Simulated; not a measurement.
The system is AlAu.

```
Au Al
1.0
     3.22394    0.00000    0.00000
     0.00000    3.22394    0.00000
     0.00000    0.00000    3.22394
Au Al
1 1
Direct
  0.50000 0.50000 0.50000
  0.00000 0.00000 0.00000
```

The cell comes from a database or a generator and needn't be the stable form of this composition.

Base run:

* Program: an electronic-structure code
* Functional: PBEsol
* Potentials or basis: all-electron LAPW, scalar-relativistic
* Cutoff: 207 eV
* Density cutoff: 828 eV
* Basis error allowed: 0.001 eV/atom
* k mesh: 6 × 6 × 6
* Occupations: fermi-dirac, width 0.05 eV
* Spin: no spin polarisation

Its results: pressure -5.2 GPa.

**Question.** After a change of settings the same cell gave: pressure -6.2 GPa. Which change was it?
A. potentials or basis from all-electron LAPW, scalar-relativistic to all-electron LAPW, inner shells corrected to Dirac's equation; k mesh from 6 × 6 × 6 to 8 × 8 × 8
B. potentials or basis from all-electron LAPW, scalar-relativistic to all-electron LAPW, non-relativistic; k mesh from 6 × 6 × 6 to 8 × 8 × 8
C. potentials or basis from all-electron LAPW, scalar-relativistic to all-electron PAW datasets made for the crystal; k mesh from 6 × 6 × 6 to 8 × 8 × 8
D. potentials or basis from all-electron LAPW, scalar-relativistic to all-electron LAPW, relativistic spinors; spin from no spin polarisation to spin-orbit coupling, no magnetisation

**Answer.** D.

Caveats: the k mesh is thin for a metal, which can move the energy by tens of meV per atom.

Not every run made on this cell is shown here.

Timing: 8 timed runs behind this (inputs of 2 atoms) took 6.3 to 53 s of wall time each (median 9.4 s), on one thread of Arm Neoverse V1 or Intel Xeon Platinum 8488C (Sapphire Rapids). For example: PBEsol band structure (4 runs), 6.3 to 9.2 s each; PBEsol single point, 10 s; PBEsol band structure with spin-orbit coupling, 53 s. This isn't a like-for-like benchmark. The hosts were shared, so the times are rough. The program was a development build.
